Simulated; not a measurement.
SrAl2Si2:

```
Sr Si Al
1.0
     4.19039    0.00000    0.00000
    -2.09519    3.62898    0.00000
     0.00000    0.00000    7.43922
Sr Si Al
1 2 2
Direct
  0.00000 0.00000 0.00000
  0.33333 0.66667 0.27806
  0.66667 0.33333 0.72194
  0.33333 0.66667 0.62410
  0.66667 0.33333 0.37590
```

The cell is a database's computed one.

| Item | Value |
| --- | --- |
| Program | unnamed code |
| Task | single point |
| Functional | PBE |
| Potentials or basis | built-in PAW |
| Cutoff | 420 eV (not typed: the program's choice for these potentials) |
| k mesh | 7 × 7 × 4 |
| Occupations | fermi-dirac, width 0.05 eV |
| Spin | no spin polarisation |

On this cell: pressure 0.6 GPa; largest force 0.134 eV/Å; band gap on the k mesh none (metal or under the smearing width).

The same run follows on a disturbed copy (atoms moved at random, drawn with an rms of 0.05 Å):

```xyz
5
Lattice="4.1904 0.0000 0.0000 -2.0952 3.6290 0.0000 0.0000 0.0000 7.4392" Properties=species:S:1:pos:R:3 pbc="T T T"
Sr   -0.0120    0.0102   -0.0109
Si    0.0298    2.4136    2.0753
Si    2.1015    1.1759    5.3292
Al    0.0562    2.4500    4.6346
Al    2.1486    1.2306    2.7846
```

Problem. What changes?

Solution. The energy (extrapolated to zero smearing) moves by +8.0 meV/atom; pressure 1.0 GPa; largest force 0.670 eV/Å; band gap on the k mesh none (metal or under the smearing width).

Forces on the atoms (eV/Å):
```
Sr   0.102 -0.057 -0.006
Si   0.116  0.190 -0.306
Si   0.244  0.467  0.413
Al  -0.290 -0.434  0.020
Al  -0.171 -0.166 -0.122
```

Stress tensor (GPa, compression positive):
```
 0.62 -0.14  0.01
-0.14  1.23  0.12
 0.01  0.12  1.05
```

Cost: of two timed runs behind this (PBE single point; inputs of 5 atoms), the shorter needed 2.6 s of wall time and the longer 14 s, on 2 threads of Arm Neoverse V1. Launch command: `dft run input.yaml --threads 2 --pin off --max-ram 5120MiB --backend cpu --events-out ev --progress --plain --runs-dir out`. The hosts were shared with other jobs. The program was a development build.
